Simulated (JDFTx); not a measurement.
# GaAs (P1) in JDFTx: convergence with n bands

Aim: find how far n bands must go before the results for GaAs settle, at PBE. This setting moves, with any that are tied to it; all else stays.

Everything below comes from runs of JDFTx 1.7.0 (patched build). Logs are shortened: lines on timing, memory, paths and dates and some standing lists are left out, and cuts for length are marked. The log counts tension as positive stress, the text compression.

## Step 1: The cell of the first run

The typed cell holds 2 atoms: a = 3.998 Å, b = 3.998 Å, c = 3.998 Å, α = 60.00°, β = 60.00°, γ = 60.00°.

The cell isn't the ideal one: atoms moved at random, drawn with an rms of 0.1 Å.

## Step 2: With n bands 15

Contents of GaAs.in:

```
lattice \
    0.0000000000     5.3419722954     5.3419722954 \
    5.3419722954     0.0000000000     5.3419722954 \
    5.3419722954     5.3419722954     0.0000000000
coords-type Cartesian
ion As     8.1416999754     8.1897456742     8.1869251129 1
ion Ga     0.0450648783     0.1077422392     0.0696112410 1

ion-species pseudo/As.upf
ion-species pseudo/Ga.upf
elec-cutoff 42 336
elec-ex-corr gga-PBE
kpoint-folding 4 4 4
elec-smearing Fermi 0.0018374661
elec-n-bands 15
electronic-SCF nIterations 100 energyDiffThreshold 1e-09
electronic-minimize nIterations 30 energyDiffThreshold 1e-7
converge-empty-states yes
forces-output-coords Cartesian

dump-name run.$VAR
dump End Ecomponents EigStats BandEigs Kpoints Forces Stress
```

Potentials or basis: PseudoDojo-SR-PBE-0.5-standard.

The run is started by

```sh
> jdftx -c 1 -i GaAs.in -o GaAs.out
```

Standard output:

```text
*************** JDFTx 1.7.0 (patched build) ***************

Input parsed successfully to the following command list (including defaults):
[... the input with its defaults ...]

---------- Setting up symmetries ----------

Found 48 point-group symmetries of the bravais lattice
Found 1 space-group symmetries with basis
Applied RMS atom displacement 0 bohrs to make symmetries exact.

---------- Initializing the Grid ----------
R =
[            0      5.34197      5.34197  ]
[      5.34197            0      5.34197  ]
[      5.34197      5.34197            0  ]
unit cell volume = 304.884
G =
[  -0.588096   0.588096   0.588096  ]
[   0.588096  -0.588096   0.588096  ]
[   0.588096   0.588096  -0.588096  ]
Minimum fftbox size, Smin = [  64  64  64  ]
Chosen fftbox size, S = [  64  64  64  ]

---------- Initializing tighter grid for wavefunction operations ----------
R =
[            0      5.34197      5.34197  ]
[      5.34197            0      5.34197  ]
[      5.34197      5.34197            0  ]
unit cell volume = 304.884
G =
[  -0.588096   0.588096   0.588096  ]
[   0.588096  -0.588096   0.588096  ]
[   0.588096   0.588096  -0.588096  ]
Minimum fftbox size, Smin = [  48  48  48  ]
Chosen fftbox size, S = [  48  48  48  ]

---------- Exchange Correlation functional ----------
Initalized PBE GGA exchange.
Initalized PBE GGA correlation.

---------- Setting up pseudopotentials ----------
Width of ionic core gaussian charges (only for fluid interactions / plotting) set to 0

Reading pseudopotential file 'pseudo/As.upf':
  'As' pseudopotential, 'PBE' functional
  Generated using ONCVPSP code by D. R. Hamann
  15 valence electrons, 3 orbitals, 6 projectors, 1001 radial grid points, with lMax = 2
    3D    l: 2   occupation: 10.0   eigenvalue: -1.493697
    4S    l: 0   occupation:  2.0   eigenvalue: -0.532653
    4P    l: 1   occupation:  3.0   eigenvalue: -0.190913
  Core radius for overlap checks: 1.74 bohrs.

Reading pseudopotential file 'pseudo/Ga.upf':
  'Ga' pseudopotential, 'PBE' functional
  Generated using ONCVPSP code by D. R. Hamann
  13 valence electrons, 3 orbitals, 6 projectors, 1001 radial grid points, with lMax = 2
    3D    l: 2   occupation: 10.0   eigenvalue: -0.703915
    4S    l: 0   occupation:  2.0   eigenvalue: -0.328859
    4P    l: 1   occupation:  1.0   eigenvalue: -0.094784
  Core radius for overlap checks: 1.84 bohrs.

Initialized 2 species with 2 total atoms.

Folded 1 k-points by 4x4x4 to 64 k-points.

---------- Setting up k-points, bands, fillings ----------
Adding inversion symmetry to k-mesh for non-inversion-symmetric unit cell.
Reduced to 36 k-points under symmetry.
Computing the number of bands and number of electrons
Calculating initial fillings.
nElectrons:  28.000000   nBands: 15   nStates: 36

----- Setting up reduced wavefunction bases (one per k-point) -----
average nbasis = 3963.547 , ideal nbasis = 3963.719

---------- Setting up ewald sum ----------
Optimum gaussian width for ewald sums = 2.426231 bohr.
Real space sum over 1331 unit cells with max indices [  5  5  5  ]
Reciprocal space sum over 2197 terms with max indices [  6  6  6  ]

---------- Allocating electronic variables ----------
Initializing wave functions:  linear combination of atomic orbitals
As pseudo-atom occupations:   s ( 2 )  p ( 3 )  d ( 10 )
Ga pseudo-atom occupations:   s ( 2 )  p ( 1 )  d ( 10 )
	FillingsUpdate:  mu: +0.348119684  nElectrons: 28.000000
LCAOMinimize: Iter:   0  F: -163.0312844218549344  |grad|_K:  1.290e-03  alpha:  1.000e+00
	FillingsUpdate:  mu: +0.340639824  nElectrons: 28.000000
LCAOMinimize: Iter:   1  F: -163.0369363600037502  |grad|_K:  3.923e-05  alpha:  5.042e-01  linmin: -1.945e-01  cgtest:  6.419e-01
LCAOMinimize: Encountered beta<0, resetting CG.
	FillingsUpdate:  mu: +0.340530512  nElectrons: 28.000000
LCAOMinimize: Iter:   2  F: -163.0369432847615201  |grad|_K:  1.123e-05  alpha:  6.923e-01  linmin: -3.875e-04  cgtest:  7.757e-03
	FillingsUpdate:  mu: +0.340608974  nElectrons: 28.000000
LCAOMinimize: Iter:   3  F: -163.0369438357276124  |grad|_K:  1.197e-06  alpha:  6.716e-01  linmin: -3.806e-04  cgtest: -1.874e-02
	FillingsUpdate:  mu: +0.340609324  nElectrons: 28.000000
LCAOMinimize: Iter:   4  F: -163.0369438434561289  |grad|_K:  1.128e-07  alpha:  8.297e-01  linmin: -8.474e-05  cgtest: -5.757e-03
LCAOMinimize: Converged (|Delta F|<1.000000e-06 for 2 iters).

-------- Electronic minimization -----------
Will mix electronic density at each iteration.
	FillingsUpdate:  mu: +0.340609324  nElectrons: 28.000000
	FillingsUpdate:  mu: +0.330084749  nElectrons: 28.000000
SCF: Cycle:  0   F: -163.078504136710507   dF: -4.156e-02   |Residual|: 4.716e-02   |deigs|: 1.161e-02
	FillingsUpdate:  mu: +0.332325442  nElectrons: 28.000000
SCF: Cycle:  1   F: -163.079937990885810   dF: -1.434e-03   |Residual|: 2.784e-02   |deigs|: 4.406e-03
	FillingsUpdate:  mu: +0.336716547  nElectrons: 28.000000
SCF: Cycle:  2   F: -163.080195119465287   dF: -2.571e-04   |Residual|: 4.857e-03   |deigs|: 6.034e-03
	FillingsUpdate:  mu: +0.337070293  nElectrons: 28.000000
SCF: Cycle:  3   F: -163.080222695459838   dF: -2.758e-05   |Residual|: 2.315e-03   |deigs|: 1.409e-03
	FillingsUpdate:  mu: +0.337711896  nElectrons: 28.000000
SCF: Cycle:  4   F: -163.080228215290163   dF: -5.520e-06   |Residual|: 8.127e-04   |deigs|: 7.652e-04
	FillingsUpdate:  mu: +0.337709191  nElectrons: 28.000000
SCF: Cycle:  5   F: -163.080229648278561   dF: -1.433e-06   |Residual|: 3.412e-04   |deigs|: 5.696e-05
	FillingsUpdate:  mu: +0.337735962  nElectrons: 28.000000
SCF: Cycle:  6   F: -163.080230266165387   dF: -6.179e-07   |Residual|: 9.049e-05   |deigs|: 3.598e-05
	FillingsUpdate:  mu: +0.337739493  nElectrons: 28.000000
SCF: Cycle:  7   F: -163.080230478745335   dF: -2.126e-07   |Residual|: 5.387e-05   |deigs|: 1.311e-05
	FillingsUpdate:  mu: +0.337737940  nElectrons: 28.000000
SCF: Cycle:  8   F: -163.080230598495717   dF: -1.198e-07   |Residual|: 3.636e-05   |deigs|: 1.705e-05
	FillingsUpdate:  mu: +0.337734233  nElectrons: 28.000000
SCF: Cycle:  9   F: -163.080230639087716   dF: -4.059e-08   |Residual|: 1.846e-05   |deigs|: 2.100e-05
	FillingsUpdate:  mu: +0.337735338  nElectrons: 28.000000
SCF: Cycle: 10   F: -163.080230658574067   dF: -1.949e-08   |Residual|: 1.100e-05   |deigs|: 1.485e-05
	FillingsUpdate:  mu: +0.337733351  nElectrons: 28.000000
SCF: Cycle: 11   F: -163.080230666290873   dF: -7.717e-09   |Residual|: 3.420e-06   |deigs|: 1.306e-05
	FillingsUpdate:  mu: +0.337733249  nElectrons: 28.000000
SCF: Cycle: 12   F: -163.080230669909497   dF: -3.619e-09   |Residual|: 2.754e-06   |deigs|: 3.530e-05
	FillingsUpdate:  mu: +0.337733115  nElectrons: 28.000000
SCF: Cycle: 13   F: -163.080230671399875   dF: -1.490e-09   |Residual|: 2.748e-06   |deigs|: 1.931e-05
	FillingsUpdate:  mu: +0.337732870  nElectrons: 28.000000
SCF: Cycle: 14   F: -163.080230672166408   dF: -7.665e-10   |Residual|: 1.961e-06   |deigs|: 1.139e-05
	FillingsUpdate:  mu: +0.337732652  nElectrons: 28.000000
SCF: Cycle: 15   F: -163.080230672484134   dF: -3.177e-10   |Residual|: 1.007e-06   |deigs|: 1.001e-05
SCF: Converged (|Delta E|<1.000000e-09 for 2 iters).

Setting wave functions to eigenvectors of Hamiltonian
Converging empty states (this may take a while): |deigs|: 1.370e-04
WARNING: the highest of 15 bands holds 0.0012 electrons, and bands above it, which are left out, may hold some too: increase elec-n-bands until the energy does not change.

# Stress tensor in Cartesian coordinates [Eh/a0^3]:
[ -0.000132181 -5.56168e-05 -4.06597e-05  ]
[ -5.56168e-05 -0.000132858 -4.66322e-05  ]
[ -4.06597e-05 -4.66322e-05 -0.000130968  ]

# Ionic positions in cartesian coordinates:
ion As   8.141699975400000   8.189745674199999   8.186925112899997 1
ion Ga   0.045064878300000   0.107742239200000   0.069611241000000 1

# Forces in Cartesian coordinates:
force As  -0.009504814581947  -0.008292566530385  -0.011308581322907 1
force Ga   0.009505445656315   0.008293034934891   0.011309626739861 1

# Energy components:
   Eewald =      -99.1432506142312491
       EH =       57.4328447487894280
     Eloc =     -144.5689786368741352
      Enl =      -90.4766742161937998
      Exc =      -44.7258006430320449
 Exc_core =       19.4766449765902792
       KE =      138.9250034397120430
-------------------------------------
     Etot =     -163.0802109452394575
       TS =        0.0000197272446742
-------------------------------------
        F =     -163.0802306724841344

IonicMinimize: Iter:   0  F: -163.080230672484134  |grad|_K:  9.781e-03
IonicMinimize: None of the convergence criteria satisfied after 0 iterations.

#--- Lowdin population analysis ---
# oxidation-state As -0.046
# oxidation-state Ga +0.084

Dumping 'run.eigStats' ...
	eMin: -0.967507 at state 0 ( [ +0.000000 +0.000000 +0.000000 ] spin 0 )
	HOMO: +0.331266 at state 0 ( [ +0.000000 +0.000000 +0.000000 ] spin 0 )
	mu  : +0.337733
	LUMO: +0.343679 at state 0 ( [ +0.000000 +0.000000 +0.000000 ] spin 0 )
	eMax: +0.493246 at state 21 ( [ +0.250000 +0.500000 -0.250000 ] spin 0 )
	HOMO-LUMO gap: +0.012413
	Optical gap  : +0.012413 at state 0 ( [ +0.000000 +0.000000 +0.000000 ] spin 0 )
Done!
```

It took 96 s on 1 thread of Intel Xeon Platinum 8488C (Sapphire Rapids), shared host; peak memory 0.17 GiB.

What came out:

| Item | Value |
| --- | --- |
| Free energy | -4437.6391 eV |
| Pressure | 3.9 GPa |
| Largest force | 0.871 eV/Å |
| Band gap on the k mesh | 0.34 eV, direct |
| Loewdin charges | As -0.05; Ga +0.08 e |

## Step 3: With n bands 16

GaAs.in, as its differences from that of step 2:

```diff
@@ -14,3 +14,3 @@
 elec-smearing Fermi 0.0018374661
-elec-n-bands 15
+elec-n-bands 16
 electronic-SCF nIterations 100 energyDiffThreshold 1e-09
```

Potentials or basis: PseudoDojo-SR-PBE-0.5-standard.

The run is started by

```sh
> jdftx -c 1 -i GaAs.in -o GaAs.out
```

Run time: 1.7 min. Hardware: 1 thread of Intel Xeon Platinum 8488C (Sapphire Rapids), shared host; peak memory 0.17 GiB.

What came out:

```yaml
Free_energy: -4437.6391 eV
Pressure: 3.9 GPa
Largest_force: 0.871 eV/Å
Band_gap_on_the_k_mesh: 0.34 eV, direct
Loewdin_charges: As -0.05; Ga +0.08 e
```

## Step 4: With n bands 17

GaAs.in, as its differences from that of step 3:

```diff
@@ -14,3 +14,3 @@
 elec-smearing Fermi 0.0018374661
-elec-n-bands 16
+elec-n-bands 17
 electronic-SCF nIterations 100 energyDiffThreshold 1e-09
```

The run is started by

```sh
> jdftx -c 1 -i GaAs.in -o GaAs.out
```

It took 1.8 min on 1 thread of Intel Xeon Platinum 8488C (Sapphire Rapids), shared host; peak memory 0.18 GiB.

What came out:

| Item | Value |
| --- | --- |
| Free energy | -4437.6391 eV |
| Pressure | 3.9 GPa |
| Largest force | 0.871 eV/Å |
| Band gap on the k mesh | 0.34 eV, direct |
| Loewdin charges | As -0.05; Ga +0.08 e |

## Step 5: With n bands 18

GaAs.in, as its differences from that of step 4:

```diff
@@ -14,3 +14,3 @@
 elec-smearing Fermi 0.0018374661
-elec-n-bands 17
+elec-n-bands 18
 electronic-SCF nIterations 100 energyDiffThreshold 1e-09
```

The run is started by

```sh
> jdftx -c 1 -i GaAs.in -o GaAs.out
```

Run time: 97 s. Hardware: 1 thread of Intel Xeon Platinum 8488C (Sapphire Rapids), shared host; peak memory 0.17 GiB.

What came out:

| Property | Result |
| --- | --- |
| Free energy | -4437.6391 eV |
| Pressure | 3.9 GPa |
| Largest force | 0.871 eV/Å |
| Band gap on the k mesh | 0.34 eV, direct |
| Loewdin charges | As -0.05; Ga +0.08 e |

## Step 6: With n bands 20

GaAs.in, as its differences from that of step 5:

```diff
@@ -14,3 +14,3 @@
 elec-smearing Fermi 0.0018374661
-elec-n-bands 18
+elec-n-bands 20
 electronic-SCF nIterations 100 energyDiffThreshold 1e-09
```

Potentials or basis: PseudoDojo-SR-PBE-0.5-standard.

The run is started by

```sh
> jdftx -c 1 -i GaAs.in -o GaAs.out
```

It took 2 min on 1 thread of Intel Xeon Platinum 8488C (Sapphire Rapids), shared host; peak memory 0.18 GiB.

The run converged. Its results:

| Property | Result |
| --- | --- |
| Free energy | -4437.6391 eV |
| Pressure | 3.9 GPa |
| Largest force | 0.871 eV/Å |
| Band gap on the k mesh | 0.34 eV, direct |
| Loewdin charges | As -0.05; Ga +0.08 e |

## Step 7: With n bands 24

GaAs.in, as its differences from that of step 6:

```diff
@@ -14,3 +14,3 @@
 elec-smearing Fermi 0.0018374661
-elec-n-bands 20
+elec-n-bands 24
 electronic-SCF nIterations 100 energyDiffThreshold 1e-09
```

The run is started by

```sh
> jdftx -c 1 -i GaAs.in -o GaAs.out
```

It took 1.8 min on 1 thread of Intel Xeon Platinum 8488C (Sapphire Rapids), shared host; peak memory 0.18 GiB.

The run converged. Its results:

- Free energy: -4437.6391 eV
- Pressure: 3.9 GPa
- Largest force: 0.871 eV/Å
- Band gap on the k mesh: 0.34 eV, direct
- Loewdin charges: As -0.05; Ga +0.08 e

## Step 8: With n bands 30

GaAs.in, as its differences from that of step 7:

```diff
@@ -14,3 +14,3 @@
 elec-smearing Fermi 0.0018374661
-elec-n-bands 24
+elec-n-bands 30
 electronic-SCF nIterations 100 energyDiffThreshold 1e-09
```

The run is started by

```sh
> jdftx -c 1 -i GaAs.in -o GaAs.out
```

Wall time 2.3 min (1 thread of Intel Xeon Platinum 8488C (Sapphire Rapids), shared host); peak memory 0.2 GiB.

It converged, with:

```
Free energy            : -4437.6391 eV
Pressure               : 3.9 GPa
Largest force          : 0.871 eV/Å
Band gap on the k mesh : 0.34 eV, direct
Loewdin charges        : As -0.05; Ga +0.08 e
```

## Step 9: Result

| n bands | energy less the tightest run, at zero smearing (meV/atom) | SCF cycles | CPU time (s) | peak memory (GiB) |
| --- | --- | --- | --- | --- |
| 15 | 0.00 | 16 | 96 | 0.17 |
| 16 | 0.00 | 15 | 100 | 0.17 |
| 17 | 0.00 | 14 | 110 | 0.18 |
| 18 | 0.00 | 14 | 97 | 0.17 |
| 20 | 0.00 | 13 | 120 | 0.18 |
| 24 | 0.00 | 12 | 110 | 0.18 |
| 30 | 0.00 | 11 | 140 | 0.2 |

Against the tightest run, the energy stays within 1 meV/atom from 15 on. The tightest run that finished is the yardstick and may itself not be fully converged.

Caveats: all runs use coarse meshes; the empty levels aren't tightly converged.
